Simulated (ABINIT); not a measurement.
# TaSe2 (P-3m1) in ABINIT: reference runs

Aim: a first look at TaSe2 with PBE, on the cell as given and on a disturbed one.

Everything below comes from runs of ABINIT 10.8.3 (patched build). Logs are shortened: lines on timing, memory, paths and dates and some standing lists are left out, and cuts for length are marked. The log counts tension as positive stress, the text compression.

**1. The crystal as given**

It takes space group P-3m1 (No. 164, trigonal). The conventional cell has a = 3.510 Å, b = 3.510 Å, c = 6.600 Å, α = 90.00°, β = 90.00°, γ = 120.00°. Ta (site symmetry -3m) is surrounded by 6 Se at 2.60 Å. Se (site symmetry 3m) is surrounded by 3 Ta at 2.60 Å.

The cell is a database's computed one.

**2. Single point, PBE**

Contents of run.abi:

```
# Pseudopotentials
pp_dirpath "./"
pseudos "Ta.GGA_PBE-JTH.xml, Se.GGA_PBE-JTH.xml"

# Structure
acell 3*1.0
rprim
     6.6326508515     0.0000000000     0.0000000000
    -3.3163254259     5.7440441319     0.0000000000
     0.0000000000     0.0000000000    12.4714343589
ntypat 2
znucl 73 34
natom 3
typat 1 2 2
xred
     0.0000000000     0.0000000000     0.0000000000
     0.3333333333     0.6666666667     0.2466072700
     0.6666666667     0.3333333333     0.7533927300

# Plane-wave basis
ecut 517.016339 eV
pawecutdg 38.0

# k points
kptopt 1
ngkpt 9 9 4
nshiftk 1
shiftk 0.0 0.0 0.0

# Exchange and correlation
ixc 11

# Bands and occupations
nband 17
occopt 3
tsmear 0.00183747

# SCF cycle
nstep 100
tolvrs 1.0e-9

# Output
iomode 3
prtwf 0
prtden 0
prteig 0
prtebands 0
enunit 1
```

Potentials or basis: JTH PAW PBE v2.0.

Run with:

```
$ abinit run.abi > log 2>&1
```

run.abo:

```text
.Version 10.8.3 of ABINIT
 Symmetries : space group P-3 m 1 (#164); Bravais hP (primitive hexag.)
================================================================================
 Values of the parameters that define the memory need of the present run
     intxc =       0    ionmov =       0      iscf =      17    lmnmax =      18
     lnmax =       6     mgfft =      50  mpssoang =       3    mqgrid =    3461
     natom =       3  nloc_mem =       2    nspden =       1   nspinor =       1
    nsppol =       1      nsym =      12    n1xccc =       1    ntypat =       2
    occopt =       3   xclevel =       2
       mpw =        1902          nfft =       45000          nkpt =          43
 PAW method is used; the additional fine FFT grid is defined by:
   mgfftf=        72    nfftf =    115200
================================================================================
================================================================================

--------------------------------------------------------------------------------
------------- Echo of variables that govern the present computation ------------
--------------------------------------------------------------------------------
 -outvars: echo values of preprocessed input variables --------
            acell      1.0000000000E+00  1.0000000000E+00  1.0000000000E+00 Bohr
              amu      1.80947900E+02  7.89600000E+01
             ecut      1.90000000E+01 Hartree
           enunit           1
              ixc          11
         kptrlatt        9    0    0      0    9    0      0    0    4
          kptrlen      4.98857374E+01
            natom           3
            nband          17
            ngfft          30      30      50
          ngfftdg          40      40      72
             nkpt          43
            nstep         100
             nsym          12
           ntypat           2
           occopt           3
        pawecutdg      3.80000000E+01 Hartree
         pawxcdev           0
           prtden           0
        prtebands           0
           prteig           0
            prtwf           0
            rprim      6.6326508515E+00  0.0000000000E+00  0.0000000000E+00
                      -3.3163254259E+00  5.7440441319E+00  0.0000000000E+00
                       0.0000000000E+00  0.0000000000E+00  1.2471434359E+01
          spgroup         164
           tolvrs      1.00000000E-09
           tsmear      1.83747000E-03 Hartree
            typat      1  2  2
           useylm           1
           xangst      0.0000000000E+00  0.0000000000E+00  0.0000000000E+00
                      -5.2918182048E-11  2.0264115006E+00  1.6275090544E+00
                       1.7549238380E+00  1.0132057503E+00  4.9720897911E+00
            xcart      0.0000000000E+00  0.0000000000E+00  0.0000000000E+00
                      -1.0000087115E-10  3.8293627546E+00  3.0755463802E+00
                       3.3163254257E+00  1.9146813773E+00  9.3958879787E+00
             xred      0.0000000000E+00  0.0000000000E+00  0.0000000000E+00
                       3.3333333333E-01  6.6666666667E-01  2.4660727000E-01
                       6.6666666667E-01  3.3333333333E-01  7.5339273000E-01
            znucl       73.00000   34.00000

================================================================================

 chkinp: Checking input parameters for consistency.

================================================================================
== DATASET  1 ==================================================================

--- !DatasetInfo
iteration_state: {dtset: 1, }
dimensions: {natom: 3, nkpt: 43, mband: 17, nsppol: 1, nspinor: 1, nspden: 1, mpw: 1902, }
cutoff_energies: {ecut:  19.0, pawecutdg:  38.0, }
electrons: {nelect:   2.50000000E+01, charge:   0.00000000E+00, occopt:   3.00000000E+00, tsmear:   1.83747000E-03, }
meta: {optdriver: 0, ionmov: 0, optcell: 0, iscf: 17, paral_kgb: 0, }
...

 Exchange-correlation functional for the present dataset will be:
  GGA: Perdew-Burke-Ernzerhof functional - ixc=11
  J.P.Perdew, K.Burke, M.Ernzerhof, PRL 77, 3865 (1996)

 Real(R)+Recip(G) space primitive vectors, cartesian coordinates (Bohr,Bohr^-1):
 R(1)=  6.6326509  0.0000000  0.0000000  G(1)=  0.1507693  0.0870467  0.0000000
 R(2)= -3.3163254  5.7440441  0.0000000  G(2)=  0.0000000  0.1740934  0.0000000
 R(3)=  0.0000000  0.0000000 12.4714344  G(3)=  0.0000000  0.0000000  0.0801832
 Unit cell volume ucvol=  4.7513969E+02 bohr^3
 Angles (23,13,12)=  9.00000000E+01  9.00000000E+01  1.20000000E+02 degrees

 Coarse grid specifications (used for wave-functions):

 getcut: wavevector=  0.0000  0.0000  0.0000  ngfft=  30  30  50
         ecut(hartree)=     19.000   => boxcut(ratio)=   2.04320

 Fine grid specifications (used for densities):

 getcut: wavevector=  0.0000  0.0000  0.0000  ngfft=  40  40  72
         ecut(hartree)=     38.000   => boxcut(ratio)=   2.08046

--- Pseudopotential description ------------------------------------------------
- pspini: atom type   1  psp file is ./Ta.GGA_PBE-JTH.xml
 Pseudopotential format is: paw10
 basis_size (lnmax)=  6 (lmn_size= 18), orbitals=   0   0   1   1   2   2
 Spheres core radius: rc_sph= 2.41973345
 Shapefunction is SIN type: shapef(r)=[sin(pi*r/rshp)/(pi*r/rshp)]**2
 Radius for shape functions =  2.11065461
 Compensation charge density is not taken into account in XC energy/potential

- pspini: atom type   2  psp file is ./Se.GGA_PBE-JTH.xml
 Pseudopotential format is: paw10
 basis_size (lnmax)=  4 (lmn_size=  8), orbitals=   0   0   1   1
 Spheres core radius: rc_sph= 2.21132333
 Shapefunction is BESSEL type: shapef(r,l)=aa(1,l)*jl(q(1,l)*r)+aa(2,l)*jl(q(2,l)*r)
 Radius for shape functions =  2.00656599
 Compensation charge density is not taken into account in XC energy/potential

   3.48246010E+03                                ecore*ucvol(ha*bohr**3)
--------------------------------------------------------------------------------

[... 7 lines left out ...]

     iter   Etot(hartree)      deltaE(h)  residm     nres2
 ETOT  1  -75.210032947805    -7.521E+01 8.533E+00 7.556E+00
 ETOT  2  -78.298059622967    -3.088E+00 6.081E-02 1.426E+01
 ETOT  3  -78.229466982987     6.859E-02 8.598E-02 3.227E+00
 ETOT  4  -78.216142934661     1.332E-02 1.330E-01 3.089E-01
 ETOT  5  -78.215564319583     5.786E-04 4.094E-02 1.086E-01
 ETOT  6  -78.215127410276     4.369E-04 4.755E-03 7.935E-03
 ETOT  7  -78.215188664259    -6.125E-05 2.034E-03 8.372E-03
 ETOT  8  -78.215172225516     1.644E-05 9.555E-04 1.769E-04
 ETOT  9  -78.215176704356    -4.479E-06 7.000E-04 1.610E-04
 ETOT 10  -78.215177771644    -1.067E-06 3.592E-04 5.037E-06
 ETOT 11  -78.215177856594    -8.495E-08 6.582E-04 1.468E-06
 ETOT 12  -78.215177858168    -1.575E-09 5.341E-04 1.930E-07
 ETOT 13  -78.215177861772    -3.604E-09 8.461E-04 1.253E-08
 ETOT 14  -78.215177861863    -9.085E-11 5.515E-04 1.767E-09
 ETOT 15  -78.215177861907    -4.376E-11 7.593E-04 1.537E-10

 At SCF step   15       nres2   =  1.54E-10 < tolvrs=  1.00E-09 =>converged.

 Cartesian components of stress tensor (hartree/bohr^3)
  sigma(1 1)= -2.01964348E-05  sigma(3 2)=  0.00000000E+00
  sigma(2 2)= -2.01964352E-05  sigma(3 1)=  0.00000000E+00
  sigma(3 3)= -8.92623911E-05  sigma(2 1)=  4.02300390E-13

--- !ResultsGS
iteration_state: {dtset: 1, }
comment   : Summary of ground state results
lattice_vectors:
- [  6.6326509,   0.0000000,   0.0000000, ]
- [ -3.3163254,   5.7440441,   0.0000000, ]
- [  0.0000000,   0.0000000,  12.4714344, ]
lattice_lengths: [   6.63265,    6.63265,   12.47143, ]
lattice_angles: [ 90.000,  90.000, 120.000, ] # degrees, (23, 13, 12)
lattice_volume:   4.7513969E+02
convergence: {deltae: -4.376E-11, res2:  1.537E-10, residm:  7.593E-04, diffor: null, }
etotal    :  -7.82151779E+01
entropy   :   0.00000000E+00
fermie    :   3.84251927E-02
cartesian_stress_tensor: # hartree/bohr^3
- [ -2.01964348E-05,   4.02300390E-13,   0.00000000E+00, ]
- [  4.02300390E-13,  -2.01964352E-05,   0.00000000E+00, ]
- [  0.00000000E+00,   0.00000000E+00,  -8.92623911E-05, ]
pressure_GPa:   1.2715E+00
xred      :
- [  0.0000E+00,   0.0000E+00,   0.0000E+00, Ta]
- [  3.3333E-01,   6.6667E-01,   2.4661E-01, Se]
- [  6.6667E-01,   3.3333E-01,   7.5339E-01, Se]
cartesian_forces: # hartree/bohr
- [ -1.08258182E-28,  -6.25028908E-29,  -0.00000000E+00, ]
- [  9.47259097E-29,  -3.90643067E-29,   5.81744776E-03, ]
- [  1.35322728E-29,   1.01567198E-28,  -5.81744776E-03, ]
force_length_stats: {min:   1.25005782E-28, max:   5.81744776E-03, mean:   3.87829850E-03, }
...

 Integrated electronic density in atomic spheres:
 ------------------------------------------------
 Atom  Sphere_radius  Integrated_density
    1        2.41973         10.47165609
    2        2.21132          4.00321326
    3        2.21132          4.00321326

================================================================================

 ----iterations are completed or convergence reached----

 Mean square residual over all n,k,spin=   11.987E-07; max=  75.935E-05
 reduced coordinates (array xred) for    3 atoms
       0.000000000000      0.000000000000      0.000000000000
       0.333333333333      0.666666666667      0.246607270000
       0.666666666667      0.333333333333      0.753392730000
 rms dE/dt=  3.4201E-02; max dE/dt=  7.2552E-02; dE/dt below (all hartree)
    1       0.000000000000      0.000000000000      0.000000000000
    2      -0.000000000000      0.000000000000     -0.072551917816
    3      -0.000000000000     -0.000000000000      0.072551917816

 cartesian coordinates (angstrom) at end:
    1      0.00000000000000     0.00000000000000     0.00000000000000
    2     -0.00000000005292     2.02641150064032     1.62750905439015
    3      1.75492383802807     1.01320575032016     4.97208979113516

 cartesian forces (hartree/bohr) at end:
    1     -0.00000000000000    -0.00000000000000    -0.00000000000000
    2      0.00000000000000    -0.00000000000000     0.00581744775527
    3      0.00000000000000     0.00000000000000    -0.00581744775527
 frms,max,avg= 2.7423712E-03 5.8174478E-03   0.000E+00  0.000E+00  0.000E+00 h/b

 cartesian forces (eV/Angstrom) at end:
    1     -0.00000000000000    -0.00000000000000    -0.00000000000000
    2      0.00000000000000    -0.00000000000000     0.29914519121441
    3      0.00000000000000     0.00000000000000    -0.29914519121441
 frms,max,avg= 1.4101840E-01 2.9914519E-01   0.000E+00  0.000E+00  0.000E+00 e/A
 length scales=  1.000000000000  1.000000000000  1.000000000000 bohr
              =  0.529177210544  0.529177210544  0.529177210544 angstroms
 Fermi (or HOMO) energy (eV) =   1.04560   Average Vxc (eV)= -10.11916
 Eigenvalues (   eV  ) for nkpt=  43  k points:
 kpt#   1, nband= 17, wtk=  0.00309, kpt=  0.0000  0.0000  0.0000 (reduced coord)
 -67.86753  -34.29216  -34.29216  -34.24841  -13.61804  -12.26225   -5.31268   -2.18895
  -2.18895   -0.28545    0.89963    0.89963    1.00367    1.20213    1.20213    4.92108
   5.04397
 prteigrs : prtvol=0 or 1, do not print more k-points.

--- !EnergyTerms
iteration_state     : {dtset: 1, }
comment             : Components of total free energy in Hartree
kinetic             :  1.27466219511571E+01
hartree             :  2.33176839459538E+01
xc                  : -2.07943392386765E+01
Ewald energy        : -4.98299288193636E+01
psp_core            :  7.32933952024132E+00
local_psp           : -4.16111846400602E+01
PAW spherical_terms : -9.37274712061194E+00
internal            : -7.82145544013600E+01
'-kT*entropy'       : -6.24152026285977E-04
total_energy        : -7.82151785533863E+01
total_energy_eV     : -2.12834343391456E+03
...

--- !EnergyTermsDC
iteration_state     : {dtset: 1, }
comment             : '"Double-counting" decomposition of free energy'
band_energy         : -1.54695523887696E+01
Ewald energy        : -4.98299288193636E+01
psp_core            :  7.32933952024132E+00
xc_dc               : -3.29296626612145E+01
PAW spherical_terms :  1.26852506392257E+01
internal            : -7.82145537098807E+01
'-kT*entropy'       : -6.24152026285977E-04
total_energy_dc     : -7.82151778619070E+01
total_energy_dc_eV  : -2.12834341509845E+03
...

--- !EnergyTermsWithPAWCore
iteration_state     : {dtset: 1, }
comment             : 'Components of total free energy, including PAW core contributions'
Total energy        : -2.04651880030461E+04
Total energy DC     : -2.04651880023546E+04
Total energy (eV)   : -5.56886135347504E+05
Total energy DC (eV): -5.56886135328688E+05
...

 Cartesian components of stress tensor (hartree/bohr^3)
  sigma(1 1)= -2.01964348E-05  sigma(3 2)=  0.00000000E+00
  sigma(2 2)= -2.01964352E-05  sigma(3 1)=  0.00000000E+00
  sigma(3 3)= -8.92623911E-05  sigma(2 1)=  4.02300390E-13

-Cartesian components of stress tensor (GPa)         [Pressure=  1.2715E+00 GPa]
- sigma(1 1)= -5.94199626E-01  sigma(3 2)=  0.00000000E+00
- sigma(2 2)= -5.94199637E-01  sigma(3 1)=  0.00000000E+00
- sigma(3 3)= -2.62619022E+00  sigma(2 1)=  1.18360861E-08

== END DATASET(S) ==============================================================
================================================================================

 -outvars: echo values of variables after computation  --------
            acell      1.0000000000E+00  1.0000000000E+00  1.0000000000E+00 Bohr
           etotal     -7.8215177862E+01
            fcart     -1.0825818247E-28 -6.2502890796E-29 -0.0000000000E+00
                       9.4725909666E-29 -3.9064306743E-29  5.8174477553E-03
                       1.3532272809E-29  1.0156719754E-28 -5.8174477553E-03
            rprim      6.6326508515E+00  0.0000000000E+00  0.0000000000E+00
                      -3.3163254259E+00  5.7440441319E+00  0.0000000000E+00
                       0.0000000000E+00  0.0000000000E+00  1.2471434359E+01
           strten     -2.0196434789E-05 -2.0196435156E-05 -8.9262391117E-05
                       0.0000000000E+00  0.0000000000E+00  4.0230039046E-13
           xangst      0.0000000000E+00  0.0000000000E+00  0.0000000000E+00
                      -5.2918182048E-11  2.0264115006E+00  1.6275090544E+00
                       1.7549238380E+00  1.0132057503E+00  4.9720897911E+00
             xred      0.0000000000E+00  0.0000000000E+00  0.0000000000E+00
                       3.3333333333E-01  6.6666666667E-01  2.4660727000E-01
                       6.6666666667E-01  3.3333333333E-01  7.5339273000E-01
 Calculation completed.
```

It took 66 s on 1 thread of Arm Neoverse V1, shared host; peak memory 0.15 GiB.

Results:

```yaml
Free_energy: -2128.3434 eV
Pressure: 1.3 GPa
Largest_force: 0.299 eV/Å
Band_gap_on_the_k_mesh: none (metal or under the smearing width)
Valence_electrons_inside_the_program's_atomic_spheres: Ta 10.47; Se 4.00
```

Forces in eV/Å, atoms in the order of the input:
```
Ta   0.000  0.000  0.000
Se   0.000  0.000  0.299
Se   0.000  0.000 -0.299
```

Caveat: this functional lacks dispersion, which binds the layers, so the pressure and a relaxed spacing across them are unreliable. Spin-orbit coupling is left out, which matters for the levels of Ta.

[end of part 1 of 2]
